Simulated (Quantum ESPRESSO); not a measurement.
# RbAu (Pm-3m) in Quantum ESPRESSO: reference runs

Reference runs on RbAu: the cell as given and a disturbed copy.

Program: Quantum ESPRESSO 7.5. These are calculated values, not measurements. Logs are shortened: lines on timing, memory, paths and dates and some standing lists are left out, and cuts for length are marked.

## Step 1: The crystal as given

It takes space group Pm-3m (No. 221, cubic). Conventional cell: a = 4.098 Å, b = 4.098 Å, c = 4.098 Å, α = 90.00°, β = 90.00°, γ = 90.00°. Around Au (site symmetry m-3m) lie 8 Rb at 3.55 Å. Rb (site symmetry m-3m) has 8 Au at 3.55 Å as nearest neighbours.

## Step 2: Single point, PBE

pw.in

```
&CONTROL
  calculation = 'scf'
  prefix = 'pwscf'
  outdir = './tmp'
  pseudo_dir = './pseudo'
  tprnfor = .true.
  tstress = .true.
  disk_io = 'low'
/
&SYSTEM
  ibrav = 0
  nat = 2
  ntyp = 2
  ecutwfc = 60
  nbnd = 21
  occupations = 'smearing'
  smearing = 'fd'
  degauss = 0.00367493
/
&ELECTRONS
  conv_thr = 4d-10
  electron_maxstep = 120
  mixing_beta = 0.5
/
ATOMIC_SPECIES
Au   196.9666 Au_ONCV_PBE-1.0.oncvpsp.upf
Rb    85.4678 Rb_ONCV_PBE-1.0.oncvpsp.upf
CELL_PARAMETERS angstrom
   4.0980000000    0.0000000000    0.0000000000
   0.0000000000    4.0980000000    0.0000000000
   0.0000000000    0.0000000000    4.0980000000
ATOMIC_POSITIONS crystal
Au     0.0000000000    0.0000000000    0.0000000000
Rb     0.5000000000    0.5000000000    0.5000000000
K_POINTS automatic
7 7 7 0 0 0
```

pp_density.in

```
&INPUTPP
  prefix = 'pwscf'
  outdir = './tmp'
  filplot = 'density.dat'
  plot_num = 0
/
&PLOT
  nfile = 1
  filepp(1) = 'density.dat'
  iflag = 3
  output_format = 6
  fileout = 'density.cube'
/
```

pp_potential.in

```
&INPUTPP
  prefix = 'pwscf'
  outdir = './tmp'
  filplot = 'potential.dat'
  plot_num = 11
/
&PLOT
  nfile = 1
  filepp(1) = 'potential.dat'
  iflag = 3
  output_format = 6
  fileout = 'potential.cube'
/
```

pp_elf.in

```
&INPUTPP
  prefix = 'pwscf'
  outdir = './tmp'
  filplot = 'elf.dat'
  plot_num = 8
/
&PLOT
  nfile = 1
  filepp(1) = 'elf.dat'
  iflag = 3
  output_format = 6
  fileout = 'elf.cube'
/
```

Potentials or basis: SSSP 1.3 efficiency PBE.

On the command line:

```console
> OMP_NUM_THREADS=1 pw.x -in pw.in > pw.out
> OMP_NUM_THREADS=1 pp.x -in pp_density.in > pp_density.out
> OMP_NUM_THREADS=1 pp.x -in pp_potential.in > pp_potential.out
> OMP_NUM_THREADS=1 pp.x -in pp_elf.in > pp_elf.out
```

pw.out:

```text
This program is part of the open-source Quantum ESPRESSO suite
     for quantum simulation of materials; please cite
[... 9 lines left out ...]
     --------------------
     sticks:   dense  smooth     PW     G-vecs:    dense   smooth      PW
     Sum        1137    1137    333                29039    29039    4553

     Using Slab Decomposition

     bravais-lattice index     =            0
     lattice parameter (alat)  =       7.7441  a.u.
     unit-cell volume          =     464.4217 (a.u.)^3
     number of atoms/cell      =            2
     number of atomic types    =            2
     number of electrons       =        28.00
     number of Kohn-Sham states=           21
     kinetic-energy cutoff     =      60.0000  Ry
     charge density cutoff     =     240.0000  Ry
     scf convergence threshold =      4.0E-10
     mixing beta               =       0.5000
     number of iterations used =            8  plain     mixing
     Exchange-correlation= PBE
                           (   1   4   3   4   0   0   0)

     celldm(1)=   7.744098  celldm(2)=   0.000000  celldm(3)=   0.000000
     celldm(4)=   0.000000  celldm(5)=   0.000000  celldm(6)=   0.000000

     crystal axes: (cart. coord. in units of alat)
               a(1) = (   1.000000   0.000000   0.000000 )
               a(2) = (   0.000000   1.000000   0.000000 )
               a(3) = (   0.000000   0.000000   1.000000 )

     reciprocal axes: (cart. coord. in units 2 pi/alat)
               b(1) = (  1.000000  0.000000  0.000000 )
               b(2) = (  0.000000  1.000000  0.000000 )
               b(3) = (  0.000000  0.000000  1.000000 )

     PseudoPot. # 1 for Au read from file:
     Au_ONCV_PBE-1.0.oncvpsp.upf
     Pseudo is Norm-conserving, Zval = 19.0
     Generated using ONCVPSP code by D. R. Hamann
     Using radial grid of 1278 points,  8 beta functions with:
                l(1) =   0
                l(2) =   0
                l(3) =   1
                l(4) =   1
                l(5) =   2
                l(6) =   2
                l(7) =   3
                l(8) =   3

     PseudoPot. # 2 for Rb read from file:
     Rb_ONCV_PBE-1.0.oncvpsp.upf
     Pseudo is Norm-conserving, Zval =  9.0
     Generated using ONCVPSP code by D. R. Hamann
     Using radial grid of 2308 points,  6 beta functions with:
                l(1) =   0
                l(2) =   0
                l(3) =   1
                l(4) =   1
                l(5) =   2
                l(6) =   2

     atomic species   valence    mass     pseudopotential
     Au               19.00   196.96660     Au( 1.00)
     Rb                9.00    85.46780     Rb( 1.00)

     48 Sym. Ops., with inversion, found

   Cartesian axes

     site n.     atom                  positions (alat units)
         1        Au     tau(   1) = (   0.0000000   0.0000000   0.0000000  )
         2        Rb     tau(   2) = (   0.5000000   0.5000000   0.5000000  )

     number of k points=    20  Fermi-Dirac smearing, width (Ry)=  0.0037
                       cart. coord. in units 2pi/alat
        k(    1) = (   0.0000000   0.0000000   0.0000000), wk =   0.0058309
        k(    2) = (   0.0000000   0.0000000   0.1428571), wk =   0.0349854
        k(    3) = (   0.0000000   0.0000000   0.2857143), wk =   0.0349854
        k(    4) = (   0.0000000   0.0000000   0.4285714), wk =   0.0349854
        k(    5) = (   0.0000000   0.1428571   0.1428571), wk =   0.0699708
        k(    6) = (   0.0000000   0.1428571   0.2857143), wk =   0.1399417
        k(    7) = (   0.0000000   0.1428571   0.4285714), wk =   0.1399417
        k(    8) = (   0.0000000   0.2857143   0.2857143), wk =   0.0699708
        k(    9) = (   0.0000000   0.2857143   0.4285714), wk =   0.1399417
        k(   10) = (   0.0000000   0.4285714   0.4285714), wk =   0.0699708
        k(   11) = (   0.1428571   0.1428571   0.1428571), wk =   0.0466472
        k(   12) = (   0.1428571   0.1428571   0.2857143), wk =   0.1399417
        k(   13) = (   0.1428571   0.1428571   0.4285714), wk =   0.1399417
        k(   14) = (   0.1428571   0.2857143   0.2857143), wk =   0.1399417
        k(   15) = (   0.1428571   0.2857143   0.4285714), wk =   0.2798834
        k(   16) = (   0.1428571   0.4285714   0.4285714), wk =   0.1399417
        k(   17) = (   0.2857143   0.2857143   0.2857143), wk =   0.0466472
        k(   18) = (   0.2857143   0.2857143   0.4285714), wk =   0.1399417
        k(   19) = (   0.2857143   0.4285714   0.4285714), wk =   0.1399417
        k(   20) = (   0.4285714   0.4285714   0.4285714), wk =   0.0466472

     Dense  grid:    29039 G-vectors     FFT dimensions: (  40,  40,  40)

     Initial potential from superposition of free atoms

     starting charge      27.9751, renormalised to      28.0000
     Starting wfcs are   15 randomized atomic wfcs +    6 random wfcs

     Self-consistent Calculation

     iteration #  1     ecut=    60.00 Ry     beta= 0.50
     Davidson diagonalization with overlap
     ethr =  1.00E-02,  avg # of iterations =  5.0

     Threshold (ethr) on eigenvalues was too large:
     Diagonalizing with lowered threshold

     Davidson diagonalization with overlap
     ethr =  3.86E-04,  avg # of iterations =  2.0

     total energy              =    -323.60171871 Ry
     estimated scf accuracy    <       0.10417569 Ry

     iteration #  2     ecut=    60.00 Ry     beta= 0.50
     Davidson diagonalization with overlap
     ethr =  3.72E-04,  avg # of iterations =  3.1

     total energy              =    -323.63009868 Ry
     estimated scf accuracy    <       0.02589820 Ry

     iteration #  3     ecut=    60.00 Ry     beta= 0.50
     Davidson diagonalization with overlap
     ethr =  9.25E-05,  avg # of iterations =  3.0

     total energy              =    -323.63509228 Ry
     estimated scf accuracy    <       0.00099139 Ry

     iteration #  4     ecut=    60.00 Ry     beta= 0.50
     Davidson diagonalization with overlap
     ethr =  3.54E-06,  avg # of iterations =  7.3

     total energy              =    -323.63525859 Ry
     estimated scf accuracy    <       0.00002681 Ry

     iteration #  5     ecut=    60.00 Ry     beta= 0.50
     Davidson diagonalization with overlap
     ethr =  9.58E-08,  avg # of iterations =  2.0

     total energy              =    -323.63526728 Ry
     estimated scf accuracy    <       0.00000381 Ry

     iteration #  6     ecut=    60.00 Ry     beta= 0.50
     Davidson diagonalization with overlap
     ethr =  1.36E-08,  avg # of iterations =  2.0

     total energy              =    -323.63526800 Ry
     estimated scf accuracy    <       0.00000033 Ry

     iteration #  7     ecut=    60.00 Ry     beta= 0.50
     Davidson diagonalization with overlap
     ethr =  1.17E-09,  avg # of iterations =  2.0

     total energy              =    -323.63526809 Ry
     estimated scf accuracy    <       0.00000010 Ry

     iteration #  8     ecut=    60.00 Ry     beta= 0.50
     Davidson diagonalization with overlap
     ethr =  3.53E-10,  avg # of iterations =  2.0

     End of self-consistent calculation

          k = 0.0000 0.0000 0.0000 (  3743 PWs)   bands (ev):

   -96.9630 -48.2860 -48.2860 -48.2860 -19.7742  -3.7490  -3.7490  -3.7490
     3.3533   4.2449   4.2449   4.7455   4.7455   4.7455  11.9739  11.9739
    13.6331  13.6331  13.6331  16.1150  16.1216

          k = 0.0000 0.0000 0.1429 (  3667 PWs)   bands (ev):

   -96.9630 -48.2862 -48.2860 -48.2860 -19.7701  -3.8360  -3.7440  -3.7440
     3.5995   4.2636   4.3285   4.7331   4.7331   4.7524  11.2361  11.9678
    13.2530  13.2530  13.4861  16.0838  16.5791

          k = 0.0000 0.0000 0.2857 (  3651 PWs)   bands (ev):

   -96.9630 -48.2865 -48.2860 -48.2860 -19.7606  -4.0214  -3.7326  -3.7326
     4.1616   4.3063   4.6419   4.7060   4.7060   4.7679   9.4629  11.9529
    12.6275  12.6275  14.4204  15.9992  17.6007

          k = 0.0000 0.0000 0.4286 (  3627 PWs)   bands (ev):

   -96.9630 -48.2868 -48.2860 -48.2860 -19.7531  -4.1613  -3.7234  -3.7234
     4.3413   4.4240   4.6852   4.6852   4.7804   5.4661   7.8616  11.9394
    12.2359  12.2359  15.9318  16.1117  17.5122

          k = 0.0000 0.1429 0.1429 (  3671 PWs)   bands (ev):

   -96.9630 -48.2862 -48.2862 -48.2860 -19.7660  -3.8424  -3.8125  -3.7382
     3.8142   4.3140   4.3745   4.7115   4.7244   4.7574  11.2194  11.3840
    12.5644  13.1073  14.3610  15.7008  15.9012

          k = 0.0000 0.1429 0.2857 (  3656 PWs)   bands (ev):

   -96.9630 -48.2865 -48.2861 -48.2860 -19.7567  -4.0077  -3.8066  -3.7252
     4.2271   4.3921   4.5942   4.6806   4.7515   4.8112   9.5916  11.5044
    12.4865  12.7614  14.8977  15.5560  16.3453

          k = 0.0000 0.1429 0.4286 (  3635 PWs)   bands (ev):

   -96.9630 -48.2868 -48.2861 -48.2860 -19.7492  -4.1416  -3.7927  -3.7147
     4.3415   4.5069   4.6065   4.6623   4.7406   5.5177   8.1498  11.6847
    12.2144  12.4922  15.5890  16.2200  17.0789

          k = 0.0000 0.2857 0.2857 (  3640 PWs)   bands (ev):

   -96.9630 -48.2865 -48.2865 -48.2859 -19.7478  -3.9929  -3.9500  -3.7086
     4.2573   4.4924   4.6345   4.6814   4.7046   5.1321   9.6785  10.5387
    12.6760  13.0413  15.0877  15.5281  15.7495

          k = 0.0000 0.2857 0.4286 (  3652 PWs)   bands (ev):

   -96.9630 -48.2868 -48.2865 -48.2859 -19.7407  -4.0969  -3.9430  -3.6952
     4.2765   4.4411   4.6110   4.6545   4.7793   5.6553   8.9035  10.7009
    12.5059  13.2006  15.0470  16.1710  16.3551

          k = 0.0000 0.4286 0.4286 (  3632 PWs)   bands (ev):

   -96.9630 -48.2868 -48.2868 -48.2859 -19.7338  -4.0636  -4.0554  -3.6793
     4.2203   4.3368   4.5724   4.5858   4.9527   5.8788   9.6781   9.9671
    12.2037  14.1126  14.7532  16.1402  16.3018

          k = 0.1429 0.1429 0.1429 (  3653 PWs)   bands (ev):

   -96.9630 -48.2861 -48.2861 -48.2861 -19.7619  -3.8431  -3.8068  -3.8068
     4.0165   4.3861   4.3861   4.6998   4.6998   4.7579  11.4019  11.4019
    11.4753  13.6499  13.6499  16.2379  16.5513

          k = 0.1429 0.1429 0.2857 (  3655 PWs)   bands (ev):

   -96.9630 -48.2865 -48.2861 -48.2861 -19.7528  -3.9944  -3.8033  -3.7940
     4.3667   4.4123   4.5921   4.6745   4.7020   4.8682   9.7648  11.4246
    11.9782  12.8417  14.4805  15.7909  16.7529

          k = 0.1429 0.1429 0.4286 (  3640 PWs)   bands (ev):

   -96.9630 -48.2868 -48.2861 -48.2861 -19.7454  -4.1241  -3.7849  -3.7836
     4.4335   4.4980   4.5696   4.6553   4.7090   5.5534   8.3999  11.4081
    12.4406  12.4632  14.9641  16.2324  16.8931

          k = 0.1429 0.2857 0.2857 (  3655 PWs)   bands (ev):

   -96.9630 -48.2865 -48.2865 -48.2861 -19.7440  -3.9787  -3.9432  -3.7801
     4.4007   4.5169   4.6256   4.6683   4.6847   5.1579   9.9436  10.4572
    12.1104  12.9945  14.2764  15.9709  16.6611

          k = 0.1429 0.2857 0.4286 (  3647 PWs)   bands (ev):

   -96.9630 -48.2868 -48.2865 -48.2861 -19.7369  -4.0844  -3.9350  -3.7652
     4.4084   4.4531   4.6099   4.6328   4.7802   5.6921   9.0277  10.5335
    12.6486  12.8689  14.4814  15.5054  16.9206

          k = 0.1429 0.4286 0.4286 (  3638 PWs)   bands (ev):

   -96.9630 -48.2867 -48.2867 -48.2861 -19.7300  -4.0549  -4.0482  -3.7497
     4.3685   4.3837   4.5718   4.5843   4.9539   5.9462   9.6000   9.7813
    12.4903  13.1862  14.7656  14.9064  17.1161

          k = 0.2857 0.2857 0.2857 (  3638 PWs)   bands (ev):

   -96.9630 -48.2865 -48.2865 -48.2865 -19.7353  -3.9535  -3.9281  -3.9281
     4.5047   4.6112   4.6112   4.6872   4.6872   5.3826  10.2464  10.2464
    11.0358  13.7615  13.7615  15.1366  17.9626

          k = 0.2857 0.2857 0.4286 (  3635 PWs)   bands (ev):

   -96.9630 -48.2867 -48.2864 -48.2864 -19.7283  -4.0563  -3.9179  -3.9158
     4.4587   4.5852   4.6040   4.6860   4.8090   5.8663   9.2660  10.0587
    11.7009  13.6065  13.9795  14.8885  17.4177

          k = 0.2857 0.4286 0.4286 (  3639 PWs)   bands (ev):

   -96.9630 -48.2867 -48.2867 -48.2864 -19.7214  -4.0352  -4.0320  -3.9021
     4.4697   4.5729   4.5779   4.7177   4.9563   6.2174   9.3804   9.3940
    11.1811  13.5160  14.8201  14.8973  17.5831

          k = 0.4286 0.4286 0.4286 (  3638 PWs)   bands (ev):

   -96.9630 -48.2867 -48.2867 -48.2867 -19.7145  -4.0196  -4.0189  -4.0189
     4.5354   4.5767   4.5767   4.9576   4.9576   6.7534   9.1080   9.1080
     9.7282  14.8339  15.0692  15.0692  17.8959

     the Fermi energy is     7.3144 ev

!    total energy              =    -323.63526811 Ry
     estimated scf accuracy    <          2.9E-10 Ry
     smearing contrib. (-TS)   =      -0.00000006 Ry
     internal energy E=F+TS    =    -323.63526805 Ry

     The total energy is F=E-TS. E is the sum of the following terms:
     one-electron contribution =    -193.68974718 Ry
     hartree contribution      =     100.22393223 Ry
     xc contribution           =     -32.81300753 Ry
     ewald contribution        =    -197.35644557 Ry

     convergence has been achieved in   8 iterations

     Forces acting on atoms (cartesian axes, Ry/au):

     atom    1 type  1   force =     0.00000000    0.00000000    0.00000000
     atom    2 type  2   force =     0.00000000    0.00000000    0.00000000

     Total force =     0.000000     Total SCF correction =     0.000000

     Computing stress (Cartesian axis) and pressure

          total   stress  (Ry/bohr**3)                   (kbar)     P=        9.43
   0.00006412   0.00000000   0.00000000            9.43        0.00        0.00
   0.00000000   0.00006412   0.00000000            0.00        9.43        0.00
   0.00000000   0.00000000   0.00006412            0.00        0.00        9.43

=------------------------------------------------------------------------------=
   JOB DONE.
=------------------------------------------------------------------------------=
```

Wall time 22 s (1 thread of Arm Neoverse V1, shared host); peak memory 0.09 GiB.

Results:

```
Free energy            : -4403.2821 eV
Pressure               : 0.9 GPa
Band gap on the k mesh : 1.11 eV, indirect (least direct gap 2.35 eV)
```

Levels at points of the mesh, in eV from the valence-band top:
| k point | band 10 | band 11 | band 12 | band 13 | band 14 | band 15 | band 16 | band 17 | band 18 | band 19 |
| --- | --- | --- | --- | --- | --- | --- | --- | --- | --- | --- |
| (0.00, 0.00, 0.00) | -2.51 | -2.51 | -2.01 | -2.01 | -2.01 | 5.22 | 5.22 | 6.88 | 6.88 | 6.88 |

Caveat: spin-orbit coupling is left out, which moves the levels of the heavy elements; an odd mesh through Γ misses points on the zone boundary, where band edges often lie.

## Step 3: Single point, PBE (atoms moved at random, drawn with an rms of 0.05 Å)

Edit pw.in of step 2 so:

```diff
@@ -7,3 +7,3 @@
   tstress = .true.
-  disk_io = 'low'
+  disk_io = 'nowf'
 /
@@ -32,4 +32,4 @@
 ATOMIC_POSITIONS crystal
-Au     0.0000000000    0.0000000000    0.0000000000
-Rb     0.5000000000    0.5000000000    0.5000000000
+Au     0.0004550000    0.0009110000   -0.0010160000
+Rb     0.4988870000    0.5020040000    0.4906010000
 K_POINTS automatic
```

Potentials or basis: SSSP 1.3 efficiency PBE.

On the command line:

```console
> OMP_NUM_THREADS=1 pw.x -in pw.in > pw.out
```

Wall time 3 min (1 thread of Arm Neoverse V1, shared host); peak memory 0.27 GiB.

It converged, with:

* Free energy: -4403.2815 eV
* Pressure: 0.9 GPa
* Largest force: 0.039 eV/Å
* Band gap on the k mesh: 1.11 eV, indirect (least direct gap 2.35 eV)

Forces in eV/Å, atoms in the order of the input:
```
Au  -0.007  0.005 -0.038
Rb   0.007 -0.005  0.038
```

Levels at points of the mesh, in eV from the valence-band top:
```csv
k point,band 10,band 11,band 12,band 13,band 14,band 15,band 16,band 17,band 18,band 19
"(0.00, 0.00, 0.00)",-2.51,-2.51,-2.01,-2.01,-2.01,5.21,5.22,6.88,6.88,6.89
```

Caveat: spin-orbit coupling is left out, which moves the levels of the heavy elements; an odd mesh through Γ misses points on the zone boundary, where band edges often lie.
